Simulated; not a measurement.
Below is a relaxed structure of ZnO2. The cell was found from a structure generator's guess, not taken from experiment.

The calculation used DFT PBE, scalar-relativistic, plane waves, PAW. Cutoff 420 eV, Γ-centred mesh, Gaussian smearing, no spin polarisation.

```xyz
3
Lattice="-1.4564 1.4564 4.5997 1.4564 -1.4564 4.5997 1.4564 1.4564 -4.5997" Properties=species:S:1:pos:R:3 pbc="T T T"
Zn    0.0000    0.0000    0.0000
O     0.0000    0.0000    3.7981
O     0.0000    0.0000    5.4014
```

Energies over the elements count from the elements' standard structures at the same level (O₂ as a molecule), with no fitted energy shifts.

Question: What space group does it have?

Answer: I4/mmm (No. 139). Conventional cell: a = 2.913 Å, c = 9.199 Å. Zn is surrounded by 8 O at 2.21 Å; O has 1 O at 1.60 Å and 4 Zn at 2.21 Å.

Question: How far does it lie from the elements in energy?

Answer: −0.213 eV/atom.

Question: Is it a metal?

Answer: No, the gap on the 14×14×14 mesh is 0.98 eV.

The last run used a 14×14×14 mesh for its 3-atom cell and Gaussian smearing of 0.02 eV. Weakly bound directions are ill-defined at this level, which has no dispersion term. Kohn–Sham gaps at this level usually fall short of measured ones. A structure relaxed within its symmetry needn't be a true minimum. Another cell of ZnO2 relaxed alike, in Pa-3 (a Materials Project cell), lies 0.50 eV/atom lower, so this cell isn't the stable form at this level.

Wall times, where recorded: PBE single point (2 runs, 3 atoms), 0.91 to 2.6 s each; PBE cell relaxation (3 runs, 3 to 12 atoms), 25 to 58 s each. They ran on one thread of Intel Xeon 6975P-C (Granite Rapids). Launch command: `dft run input.yaml --threads 1 --pin off --max-ram 2560MiB --backend cpu --events-out ev --progress --plain --runs-dir out`. Each time covers all that its run computed. The hosts were shared, and the program was a development build.
